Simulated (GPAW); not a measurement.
Crystal: CoPd3.

```
CELL_PARAMETERS angstrom
3.85037 0.00000 0.00000
0.00000 3.85037 0.00000
0.00000 0.00000 3.85037
ATOMIC_POSITIONS crystal
Pd 0.50000 0.50000 0.00000
Pd 0.50000 0.00000 0.50000
Pd 0.00000 0.50000 0.50000
Co 0.00000 0.00000 0.00000
```

The cell comes from a database or a generator and needn't be the stable form of this composition.

Base run:

| Item | Value |
| --- | --- |
| Program | GPAW 26.7.0 |
| Functional | PBEsol |
| Potentials or basis | PAW data sets generated in the run's folder for this functional |
| Cutoff | 600 eV |
| Basis | pw |
| k mesh | 7 × 7 × 7 |
| Occupations | fermi-dirac, width 0.05 eV |
| Spin | collinear spin, ferromagnetic start |
| Starting moments | [0.0, 0.0, 0.0, 2.0] μB |

Its results: pressure -7.3 GPa; net moment 3.02 μB per cell; site moments Pd +0.35; Co +2.02 μB.

**Question.** The run is repeated on the same cell with these changes: k mesh from 7 × 7 × 7 to 6 × 6 × 6. What comes out?

**Answer.** Pressure -7.2 GPa; net moment 2.76 μB per cell; site moments Pd +0.28; Co +1.96 μB.

Not every run made on this cell is shown here.

Wall time of the runs with 4 atoms in the input: PBEsol single point, 2.1 min; PBEsol band structure, 5.4 min. They ran on one thread of Arm Neoverse V2. This isn't a like-for-like benchmark. The hosts were shared with other jobs, which can slow a run.
